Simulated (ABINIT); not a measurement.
# In2Pt (Damiaoite) (Fm-3m) in ABINIT: a series of runs

The runs below take In2Pt (Damiaoite) through single point, with PBE.

Everything below comes from runs of ABINIT 10.8.3 (patched build). Logs are shortened: lines on timing, memory, paths and dates and some standing lists are left out, and cuts for length are marked. The log counts tension as positive stress, the text compression.

**1. The crystal as given**

It takes space group Fm-3m (No. 225, cubic). Conventional cell: a = 6.364 Å, b = 6.364 Å, c = 6.364 Å, α = 90.00°, β = 90.00°, γ = 90.00°. Pt (site symmetry m-3m) is surrounded by 8 In at 2.76 Å. In (site symmetry -43m) is surrounded by 4 Pt at 2.76 Å.

**2. Single point, PBE**

Contents of run.abi:

```
# Pseudopotentials
pp_dirpath "./"
pseudos "Pt.GGA_PBE-JTH.xml, In.GGA_PBE-JTH.xml"

# Structure
acell 8.5038196331 8.5038196331 8.5038196331
rprim
     0.0000000000     0.7071067812     0.7071067812
     0.7071067812     0.0000000000     0.7071067812
     0.7071067812     0.7071067812     0.0000000000
ntypat 2
znucl 78 49
natom 3
typat 1 2 2
xred
     0.0000000000     0.0000000000     0.0000000000
     0.7500000000     0.7500000000     0.7500000000
     0.2500000000     0.2500000000     0.2500000000

# Plane-wave basis
ecut 598.650497 eV
pawecutdg 44.0
pawxcdev 0

# k points
kptopt 1
ngkpt 7 7 7
nshiftk 1
shiftk 0.0 0.0 0.0

# Exchange and correlation
ixc 11

# Bands and occupations
nband 22
occopt 5
tsmear 0.2 eV

# SCF cycle
nstep 100
tolvrs 1.0e-9

# Output
iomode 3
prtwf 0
prtden 0
prteig 0
prtebands 0
```

Potentials or basis: JTH PAW PBE v2.0.

On the command line:

```sh
> abinit run.abi > log 2>&1
```

run.abo:

```text
.Version 10.8.3 of ABINIT
 Symmetries : space group Fm -3 m (#225); Bravais cF (face-center cubic)
================================================================================
 Values of the parameters that define the memory need of the present run
     intxc =       0    ionmov =       0      iscf =      17    lmnmax =      18
     lnmax =       6     mgfft =      36  mpssoang =       3    mqgrid =    3001
     natom =       3  nloc_mem =       2    nspden =       1   nspinor =       1
    nsppol =       1      nsym =      48    n1xccc =       1    ntypat =       2
    occopt =       5   xclevel =       2
       mpw =        2156          nfft =       46656          nkpt =          20
 PAW method is used; the additional fine FFT grid is defined by:
   mgfftf=        54    nfftf =    157464
================================================================================
================================================================================

--------------------------------------------------------------------------------
------------- Echo of variables that govern the present computation ------------
--------------------------------------------------------------------------------
 -outvars: echo values of preprocessed input variables --------
            acell      8.5038196331E+00  8.5038196331E+00  8.5038196331E+00 Bohr
              amu      1.95080000E+02  1.14820000E+02
             ecut      2.20000000E+01 Hartree
              ixc          11
         kptrlatt        7    0    0      0    7    0      0    0    7
          kptrlen      5.95267374E+01
            natom           3
            nband          22
            ngfft          36      36      36
          ngfftdg          54      54      54
             nkpt          20
            nstep         100
             nsym          48
           ntypat           2
           occopt           5
        pawecutdg      4.40000000E+01 Hartree
         pawxcdev           0
           prtden           0
        prtebands           0
           prteig           0
            prtwf           0
            rprim      0.0000000000E+00  7.0710678120E-01  7.0710678120E-01
                       7.0710678120E-01  0.0000000000E+00  7.0710678120E-01
                       7.0710678120E-01  7.0710678120E-01  0.0000000000E+00
          spgroup         225
           tolvrs      1.00000000E-09
           tsmear      7.34986444E-03 Hartree
            typat      1  2  2
           useylm           1
           xangst      0.0000000000E+00  0.0000000000E+00  0.0000000000E+00
                       4.7729999968E+00  4.7729999968E+00  4.7729999968E+00
                       1.5909999989E+00  1.5909999989E+00  1.5909999989E+00
            xcart      0.0000000000E+00  0.0000000000E+00  0.0000000000E+00
                       9.0196627930E+00  9.0196627930E+00  9.0196627930E+00
                       3.0065542643E+00  3.0065542643E+00  3.0065542643E+00
             xred      0.0000000000E+00  0.0000000000E+00  0.0000000000E+00
                       7.5000000000E-01  7.5000000000E-01  7.5000000000E-01
                       2.5000000000E-01  2.5000000000E-01  2.5000000000E-01
            znucl       78.00000   49.00000

================================================================================

 chkinp: Checking input parameters for consistency.

================================================================================
== DATASET  1 ==================================================================

--- !DatasetInfo
iteration_state: {dtset: 1, }
dimensions: {natom: 3, nkpt: 20, mband: 22, nsppol: 1, nspinor: 1, nspden: 1, mpw: 2156, }
cutoff_energies: {ecut:  22.0, pawecutdg:  44.0, }
electrons: {nelect:   3.60000000E+01, charge:   0.00000000E+00, occopt:   5.00000000E+00, tsmear:   7.34986444E-03, }
meta: {optdriver: 0, ionmov: 0, optcell: 0, iscf: 17, paral_kgb: 0, }
...

 Exchange-correlation functional for the present dataset will be:
  GGA: Perdew-Burke-Ernzerhof functional - ixc=11
  J.P.Perdew, K.Burke, M.Ernzerhof, PRL 77, 3865 (1996)

 Real(R)+Recip(G) space primitive vectors, cartesian coordinates (Bohr,Bohr^-1):
 R(1)=  0.0000000  6.0131085  6.0131085  G(1)= -0.0831517  0.0831517  0.0831517
 R(2)=  6.0131085  0.0000000  6.0131085  G(2)=  0.0831517 -0.0831517  0.0831517
 R(3)=  6.0131085  6.0131085  0.0000000  G(3)=  0.0831517  0.0831517 -0.0831517
 Unit cell volume ucvol=  4.3483763E+02 bohr^3
 Angles (23,13,12)=  6.00000000E+01  6.00000000E+01  6.00000000E+01 degrees

 Coarse grid specifications (used for wave-functions):

 getcut: wavevector=  0.0000  0.0000  0.0000  ngfft=  36  36  36
         ecut(hartree)=     22.000   => boxcut(ratio)=   2.00499

 Fine grid specifications (used for densities):

 getcut: wavevector=  0.0000  0.0000  0.0000  ngfft=  54  54  54
[... 69 lines left out ...]
etotal    :  -1.43150224E+02
entropy   :   0.00000000E+00
fermie    :   2.48890165E-01
cartesian_stress_tensor: # hartree/bohr^3
- [ -1.83255402E-04,   0.00000000E+00,   0.00000000E+00, ]
- [  0.00000000E+00,  -1.83255402E-04,   0.00000000E+00, ]
- [  0.00000000E+00,   0.00000000E+00,  -1.83255402E-04, ]
pressure_GPa:   5.3916E+00
xred      :
- [  0.0000E+00,   0.0000E+00,   0.0000E+00, Pt]
- [  7.5000E-01,   7.5000E-01,   7.5000E-01, In]
- [  2.5000E-01,   2.5000E-01,   2.5000E-01, In]
cartesian_forces: # hartree/bohr
- [  2.21565670E-30,  -2.21565670E-30,   2.21565670E-30, ]
- [  1.86581617E-30,  -1.86581617E-30,   1.86581617E-30, ]
- [ -4.08147286E-30,   4.08147286E-30,  -4.08147286E-30, ]
force_length_stats: {min:   3.23168840E-30, max:   7.06931837E-30, mean:   4.71287891E-30, }
...

 Integrated electronic density in atomic spheres:
 ------------------------------------------------
 Atom  Sphere_radius  Integrated_density
    1        2.51622          8.72782351
    2        2.50645         11.20863492
    3        2.50645         11.20863492

================================================================================

 ----iterations are completed or convergence reached----

 Mean square residual over all n,k,spin=   31.286E-08; max=  77.330E-06
 reduced coordinates (array xred) for    3 atoms
       0.000000000000      0.000000000000      0.000000000000
       0.750000000000      0.750000000000      0.750000000000
       0.250000000000      0.250000000000      0.250000000000
 rms dE/dt=  2.5282E-29; max dE/dt=  7.5731E-29; dE/dt below (all hartree)
    1       0.000000000000      0.000000000000      0.000000000000
    2       0.000000000000      0.000000000000      0.000000000000
    3       0.000000000000      0.000000000000      0.000000000000

 cartesian coordinates (angstrom) at end:
    1      0.00000000000000     0.00000000000000     0.00000000000000
    2      4.77299999684728     4.77299999684728     4.77299999684728
    3      1.59099999894909     1.59099999894909     1.59099999894909

 cartesian forces (hartree/bohr) at end:
    1      0.00000000000000    -0.00000000000000     0.00000000000000
    2      0.00000000000000    -0.00000000000000     0.00000000000000
    3     -0.00000000000000     0.00000000000000    -0.00000000000000
 frms,max,avg= 2.8895689E-30 4.0814729E-30   0.000E+00  0.000E+00  0.000E+00 h/b

 cartesian forces (eV/Angstrom) at end:
    1      0.00000000000000    -0.00000000000000     0.00000000000000
    2      0.00000000000000    -0.00000000000000     0.00000000000000
    3     -0.00000000000000     0.00000000000000    -0.00000000000000
 frms,max,avg= 1.4858761E-28 2.0987777E-28   0.000E+00  0.000E+00  0.000E+00 e/A
 length scales=  8.503819633100  8.503819633100  8.503819633100 bohr
              =  4.500027552413  4.500027552413  4.500027552413 angstroms
 Fermi (or HOMO) energy (hartree) =   0.24889   Average Vxc (hartree)=  -0.39707
 Eigenvalues (hartree) for nkpt=  20  k points:
 kpt#   1, nband= 22, wtk=  0.00292, kpt=  0.0000  0.0000  0.0000 (reduced coord)
  -0.29387   -0.29387   -0.28703   -0.28703   -0.28703   -0.27505   -0.27505   -0.27505
  -0.26646   -0.26646   -0.11675    0.09279    0.09279    0.09279    0.14306    0.14306
   0.28873    0.41218    0.41218    0.41241    0.42454    0.42454
      occupation numbers for kpt#   1
   2.00000    2.00000    2.00000    2.00000    2.00000    2.00000    2.00000    2.00000
   2.00000    2.00000    2.00000    2.00000    2.00000    2.00000    2.00000    2.00000
   0.00000    0.00000    0.00000    0.00000    0.00000    0.00000
 prteigrs : prtvol=0 or 1, do not print more k-points.

--- !EnergyTerms
iteration_state     : {dtset: 1, }
comment             : Components of total free energy in Hartree
kinetic             :  3.56213390709111E+01
hartree             :  4.19904214470146E+01
xc                  : -1.79949687018803E+01
Ewald energy        : -1.16142341130098E+02
psp_core            :  6.88702812957014E+00
local_psp           : -1.18747899772455E+02
PAW spherical_terms :  2.52362622789338E+01
internal            : -1.43150158678004E+02
'-kT*entropy'       : -7.00964226371067E-05
total_energy        : -1.43150228774427E+02
total_energy_eV     : -3.89531616638146E+03
...

--- !EnergyTermsDC
iteration_state     : {dtset: 1, }
comment             : '"Double-counting" decomposition of free energy'
band_energy         : -3.87084339098131E+00
Ewald energy        : -1.16142341130098E+02
psp_core            :  6.88702812957014E+00
xc_dc               : -4.72010305216635E+01
PAW spherical_terms :  1.71770332646112E+01
internal            : -1.43150153648562E+02
'-kT*entropy'       : -7.00964226371067E-05
total_energy_dc     : -1.43150223744984E+02
total_energy_dc_eV  : -3.89531602952337E+03
...

--- !EnergyTermsWithPAWCore
iteration_state     : {dtset: 1, }
comment             : 'Components of total free energy, including PAW core contributions'
Total energy        : -3.01772344500388E+04
Total energy DC     : -3.01772344450094E+04
Total energy (eV)   : -8.21164382455531E+05
Total energy DC (eV): -8.21164382318673E+05
...

 Cartesian components of stress tensor (hartree/bohr^3)
  sigma(1 1)= -1.83255402E-04  sigma(3 2)=  0.00000000E+00
  sigma(2 2)= -1.83255402E-04  sigma(3 1)=  0.00000000E+00
  sigma(3 3)= -1.83255402E-04  sigma(2 1)=  0.00000000E+00

-Cartesian components of stress tensor (GPa)         [Pressure=  5.3916E+00 GPa]
- sigma(1 1)= -5.39156006E+00  sigma(3 2)=  0.00000000E+00
- sigma(2 2)= -5.39156006E+00  sigma(3 1)=  0.00000000E+00
- sigma(3 3)= -5.39156006E+00  sigma(2 1)=  0.00000000E+00

== END DATASET(S) ==============================================================
================================================================================

 -outvars: echo values of variables after computation  --------
            acell      8.5038196331E+00  8.5038196331E+00  8.5038196331E+00 Bohr
           etotal     -1.4315022374E+02
            fcart      2.2156566963E-30 -2.2156566963E-30  2.2156566963E-30
                       1.8658161653E-30 -1.8658161653E-30  1.8658161653E-30
                      -4.0814728616E-30  4.0814728616E-30 -4.0814728616E-30
            rprim      0.0000000000E+00  7.0710678120E-01  7.0710678120E-01
                       7.0710678120E-01  0.0000000000E+00  7.0710678120E-01
                       7.0710678120E-01  7.0710678120E-01  0.0000000000E+00
           strten     -1.8325540181E-04 -1.8325540181E-04 -1.8325540181E-04
                       0.0000000000E+00  0.0000000000E+00  0.0000000000E+00
           xangst      0.0000000000E+00  0.0000000000E+00  0.0000000000E+00
                       4.7729999968E+00  4.7729999968E+00  4.7729999968E+00
                       1.5909999989E+00  1.5909999989E+00  1.5909999989E+00
             xred      0.0000000000E+00  0.0000000000E+00  0.0000000000E+00
                       7.5000000000E-01  7.5000000000E-01  7.5000000000E-01
                       2.5000000000E-01  2.5000000000E-01  2.5000000000E-01
 Calculation completed.
```

Wall time 65 s (1 thread of Arm Neoverse V1, shared host); peak memory 0.15 GiB.

What came out:

- Free energy: -3895.3160 eV
- Pressure: 5.4 GPa
- Band gap on the k mesh: none (metal or under the smearing width)
- Valence electrons inside the program's atomic spheres: Pt 8.73; In 11.21

The run has no spin-orbit coupling, so splittings on Pt are missing.

**3. Single point, PBE**

Edit run.abi of step 2 so:

```diff
@@ -35,3 +35,3 @@
 nband 22
-occopt 5
+occopt 6
 tsmear 0.2 eV
```

Potentials or basis: JTH PAW PBE v2.0.

On the command line:

```sh
> abinit run.abi > log 2>&1
```

It took 64 s on 1 thread of Arm Neoverse V1, shared host; peak memory 0.15 GiB.

The run converged. Its results:

```yaml
Free_energy: -3895.3177 eV
Pressure: 5.4 GPa
Band_gap_on_the_k_mesh: none (metal or under the smearing width)
Valence_electrons_inside_the_program's_atomic_spheres: Pt 8.73; In 11.21
```

Levels at points of the mesh, in eV from the Fermi level:
| k point | band 14 | band 15 | band 16 | band 17 | band 18 | band 19 | band 20 | band 21 | band 22 |
| --- | --- | --- | --- | --- | --- | --- | --- | --- | --- |
| (0.00, 0.00, 0.00) | -4.24 | -2.87 | -2.87 | 1.09 | 4.45 | 4.45 | 4.46 | 4.79 | 4.79 |

**4. Single point, PBE**

Edit run.abi of step 3 so:

```diff
@@ -2,3 +2,3 @@
 pp_dirpath "./"
-pseudos "Pt.GGA_PBE-JTH.xml, In.GGA_PBE-JTH.xml"
+pseudos "Pt.upf, In.upf"
 
@@ -20,5 +20,3 @@
 # Plane-wave basis
-ecut 598.650497 eV
-pawecutdg 44.0
-pawxcdev 0
+ecut 1142.878222 eV
 
@@ -34,5 +32,5 @@
 # Bands and occupations
-nband 22
-occopt 6
-tsmear 0.2 eV
+nband 27
+occopt 3
+tsmear 0.05 eV
 
@@ -40,3 +38,3 @@
 nstep 100
-tolvrs 1.0e-9
+tolvrs 1.0e-10
```

Potentials or basis: PseudoDojo NC SR PBE v0.4.1 standard.

On the command line:

```sh
> abinit run.abi > log 2>&1
```

Wall time 2.6 min (1 thread of Arm Neoverse V1, shared host); peak memory 0.13 GiB.

Results (log left out):

```yaml
Free_energy: -7171.4544 eV
Pressure: 5.7 GPa
Band_gap_on_the_k_mesh: none (metal or under the smearing width)
Valence_electrons_inside_the_program's_atomic_spheres: Pt 14.59; In 9.90
```

Levels at points of the mesh, in eV from the Fermi level:
| k point | band 19 | band 20 | band 21 | band 22 | band 23 | band 24 | band 25 | band 26 |
| --- | --- | --- | --- | --- | --- | --- | --- | --- |
| (0.00, 0.00, 0.00) | -2.87 | -2.87 | 1.05 | 4.47 | 4.47 | 4.47 | 4.77 | 4.77 |

Spin-orbit coupling is left out, which matters for the levels of Pt.

**5. Single point, PBE**

Edit run.abi of step 4 so:

```diff
@@ -32,3 +32,3 @@
 # Bands and occupations
-nband 27
+nband 36
 occopt 3
```

Potentials or basis: PseudoDojo NC SR PBE v0.4 stringent.

On the command line:

```sh
> abinit run.abi > log 2>&1
```

Run time: 2.9 min. Hardware: 1 thread of Arm Neoverse V1, shared host; peak memory 0.15 GiB.

The run converged. Its results:

```yaml
Free_energy: -14409.2740 eV
Pressure: 5.6 GPa
Band_gap_on_the_k_mesh: none (metal or under the smearing width)
Valence_electrons_inside_the_program's_atomic_spheres: Pt 14.59; In 17.85
```

Levels at points of the mesh, in eV from the Fermi level:
```tsv
k point	band 28	band 29	band 30	band 31	band 32	band 33
(0.00, 0.00, 0.00)	-2.87	1.06	4.47	4.47	4.47	4.77
```

Spin-orbit coupling is left out, which matters for the levels of Pt.

(Part 1 of 2 ends here.)
